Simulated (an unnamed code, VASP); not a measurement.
# RbCl in VASP and in the unnamed code

The input INCAR:

```
SYSTEM = RbCl
ALGO = Fast ; EDIFF = 1E-6
ENCUT = 520 ; ISIF = 2
ISMEAR = 0 ; LASPH = .TRUE.
LCHARG = .FALSE. ; LREAL = .FALSE.
LWAVE = .FALSE. ; NBANDS = 15
NELM = 80 ; PREC = Accurate
SIGMA = 0.05
```

Contents of KPOINTS:

```
k-points
0
G
  6 6 6
  0 0 0
```

File POSCAR:

```
RbCl
1.0
    3.9359705100      0.0000000000      0.0000000000
    0.0000000000      3.9359705100      0.0000000000
    0.0000000000      0.0000000000      3.9359705100
Rb Cl
1 1
Direct
    0.0000000000      0.0000000000      0.0000000000
    0.5000000000      0.5000000000      0.5000000000
```

Input for the unnamed code:

```yaml
crystal:
  lattice:
    - [3.93597051, 0.0, 0.0]
    - [0.0, 3.93597051, 0.0]
    - [0.0, 0.0, 3.93597051]
  atoms:
    - { symbol: Rb, position: [0.0, 0.0, 0.0] }
    - { symbol: Cl, position: [0.5, 0.5, 0.5] }
basis:
  ecutwfc: 420
kpoints:
  mp_grid: { grid: [6, 6, 6] }
hamiltonian:
  xc: lda
scf:
  occupations: { method: gaussian, width: 0.05 }
output:
  forces: true
  stress: true
  eigenvalues: true
```

Measurements of this composition are mostly on another form, of space group No. 225.

Alike in both runs: task single point; functional LDA; k mesh 6 × 6 × 6; occupations gaussian, width 0.05 eV; no spin polarisation.

|  | VASP | unnamed code |
| --- | --- | --- |
| version | VASP 6.6.1 | unnamed code |
| potentials or method | VASP PAW LDA potentials, release 64 (Rb_sv, Cl) | scalar-relativistic, plane waves, PAW |
| plane-wave cutoff (eV) | 520 | 420 |
| valence electrons in the cell | 16 | 16 |

```tsv
	VASP	unnamed code	unnamed code less VASP
gap on the k mesh at the Fermi level (eV)	4.54	4.52	-0.011
least direct gap on the mesh (eV)	4.63	4.62	-0.012
pressure (GPa)	-2.3	-2.3	-0.02
```

A k mesh can miss the band edges.
